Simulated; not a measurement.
Wanted: the native input for a run.

```
Task                                : band structure
Functional                          : PBE
Potentials or basis                 : built-in PAW
Cutoff                              : 420 eV (not typed: the program's choice for these potentials)
k mesh                              : 7 × 10 × 10
Occupations                         : fermi-dirac, width 0.05 eV
Spin                                : no spin polarisation
Path                                : [["G", "X", "S", "R", "A", "Z", "G", "Y", "X1", "A1", "T", "Y"], ["Z", "T"]]
Points for each segment of the path : 14
```

The system is TiSi.

```xyz
2
Lattice="3.7989 0.0000 0.0000 0.0000 1.8067 2.1395 0.0000 -1.8067 2.1395" Properties=species:S:1:pos:R:3 pbc="T T T"
Ti    0.0000    0.0000    0.1919
Si    1.8995    0.0000    2.3819
```

The cell comes from a database or a generator and needn't be the stable form of this composition.

One way to write it, as run:

input.yaml

```yaml
crystal:
  lattice:
    - [3.798949, 0.0, 0.0]
    - [0.0, 1.806697, 2.139481]
    - [0.0, -1.806697, 2.139481]
  atoms:
    - { symbol: Ti, position: [0.0, 0.044836, 0.044836] }
    - { symbol: Si, position: [0.5, 0.556664, 0.556664] }
hamiltonian:
  xc: pbe
  pseudopotentials: { kind: paw }
kpoints:
  mp_grid: { grid: [7, 10, 10] }
  band_path:
    path:
      - [[0.0, 0.0, 0.0], [0.0, 0.428276372, -0.428276372], [0.0, 0.0, -0.5], [-0.5, 0.0, -0.5], [-0.5, 0.428276372, -0.428276372], [-0.5, 0.0, 0.0], [0.0, 0.0, 0.0], [0.0, -0.5, -0.5], [0.0, -0.428276372, -0.571723628], [-0.5, -0.428276372, -0.571723628], [-0.5, -0.5, -0.5], [0.0, -0.5, -0.5]]
      - [[-0.5, 0.0, 0.0], [-0.5, -0.5, -0.5]]
    npoints: 14
scf:
  occupations: { method: fermi_dirac, width: 0.05 }
  n_extra_bands: 6
output:
  forces: true
  stress: true
  eigenvalues: true
  fatbands: false
  write_density: true
  write_potential: true
  elf: true
  volumetric_format: npy
```

Potentials or basis: built-in PAW.

Run with:

```console
$ dft run input.yaml --threads 2 --pin off --max-ram 5632MiB --backend cpu --events-out ev --progress --plain --runs-dir out
```

Results of the run:

```yaml
Pressure: -0.1 GPa
Largest_force: 0.045 eV/Å
Band_gap_on_the_k_mesh: none (metal or under the smearing width)
```

Wall time 5.5 s on 2 threads of Arm Neoverse V1 (shared host), peak memory 0.36 GiB.
